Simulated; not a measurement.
A 4-atom cell of LiC (Immm) from a materials database, relaxed with r2SCAN: the symmetry is Immm (No. 71, orthorhombic); a = 3.611 Å, b = 4.822 Å, c = 5.358 Å in the conventional setting, 11.66 Å³ an atom. Around Li lie 6 C at 2.20–2.37 Å; around C lie 1 C at 1.25 Å and 6 Li at 2.20–2.37 Å. The primitive cell holds 4 atoms in 46.64 Å³. The values are computed, spin-unpolarised, and not measurements.

Computed values: HSE06 (6×6×6) gives a least gap of 4.73 eV, direct. PBEsol's static dielectric constant, on its own cell and averaged over directions, is 6.2.

(1) What is the density?

(2) At what wavelength does absorption set in by HSE06, excitons left aside?

(3) As a gate dielectric 2.5 nm thick, what equivalent oxide thickness and capacitance would it have, with 3.9 for amorphous SiO₂?

## Answers

(1) The cell holds 2 Li, 2 C: M = 2×6.940 + 2×12.011 = 37.90 u in V = 46.64 Å³. ρ = 1.66054 × M/V = 1.66054 × 37.90/46.64 = 1.349 g/cm³, for the static r2SCAN lattice.

(2) λ = 1239.84 eV nm/E: 262 nm for the least gap. That lies in the ultraviolet, so by this gap the crystal is transparent to visible light.

(3) EOT = t × 3.9/κ = 2.5 × 3.9/6.2 = 1.57 nm; C/A = ε₀κ/t = 8.854 × 6.2/2.5 = 22.0 fF/µm². This takes the ideal crystal's mean κ, without interface layers.

The meshes of the hybrids are coarse, so their gaps aren't converged to the digits shown.

Run times: 7 timed runs behind this took 1.3 s to 1.9 min of wall time each (median 6 s), on 2 threads of AMD EPYC 7R13 (Zen 3), plus one NVIDIA H100 GPU for one of the runs. Of these: PBE band structure, 1.6 s on 2 threads; HSE06 single point, 1.9 min on one NVIDIA H100 GPU, with 2 threads. Each time covers all that its run computed. The hosts were shared, and the program was a development build.
